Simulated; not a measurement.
# Trial inputs on MgRh

All trials start from this input:

```yaml
crystal:
  lattice:
    - [3.0992, 0.0, 0.0]
    - [0.0, 3.0992, 0.0]
    - [0.0, 0.0, 3.0992]
  atoms:
    - { symbol: Mg, position: [0.0, 0.0, 0.0] }
    - { symbol: Rh, position: [0.5, 0.5, 0.5] }
basis:
  ecutwfc: 420
kpoints:
  mp_grid: { grid: [6, 6, 6] }
hamiltonian:
  xc: pbe
scf:
  occupations: { method: gaussian, width: 0.1 }
output:
  forces: true
  stress: true
  eigenvalues: true
```

Command:

```bash
dft run input.yaml --threads 1 --pin off --max-ram 1331MiB --backend cpu --events-out ev --progress --plain --runs-dir out
```

The run converges in 6 SCF iterations on 20 irreducible k-points: pressure 2.29 GPa, no gap.

The inputs are trials, many of them unsound on purpose. Their numbers show the effect of the settings and aren't properties of the material. Each trial's input is given as a difference from the reference's; energies are extrapolated to zero smearing where there is one, and pressure is positive in compression.

Trial 1 (one atom moved):

```diff
 crystal:
   atoms:
-    - { symbol: Rh, position: [0.5, 0.5, 0.5] }
+    - { symbol: Rh, position: [0.5, 0.5, 0.5161331957] }
 basis:
+  ecutrho_ratio: 3
```

What does the program give?

The run converges in 6 SCF iterations on 40 irreducible k-points: energy 3.49 meV per atom above the reference, pressure 2.39 GPa, largest force 0.282 eV/Å, no gap. It warns that the density cutoff lies under the recommended one.

Trial 2:

```diff
 basis:
-  ecutwfc: 420
+  ecutwfc: -300
 hamiltonian:
-  xc: pbe
+  xc: lda
+  hubbard: { sites: [{ species: Rh, l: d, u_eff: 0.74 }] }
 scf:
-  occupations: { method: gaussian, width: 0.1 }
+  occupations: { method: cold, width: 0.0079 }
+  mixing: { beta: 0.32, ndim: 12, preconditioner: local_kerker }
+  algorithm: all
+  max_iter: 30
+  convergence: { dr2_threshold: "1e-4 eV" }
```

How does this run end?

The program refuses the input:

```text
Error: YAML parse error: error: line 19 column 14: unknown variant `all`, expected one of auto, density_mixing, direct_min
```

Next try, with these keys changed back:

```diff
 scf:
-  algorithm: all
```

The program refuses the input:

```text
Error: invalid value for `basis.ecutwfc`: must be finite and > 0; got -300 eV
```

Next try, with these keys changed back:

```diff
 basis:
-  ecutwfc: -300
+  ecutwfc: 420
```

The run converges in 6 SCF iterations on 20 irreducible k-points: pressure -7.25 GPa, no gap. It warns that the count of filled bands differs between k-points; that the SCF threshold is loose for the forces; that the SCF threshold is loose for the stress. Under a U the state reached may not be the lowest.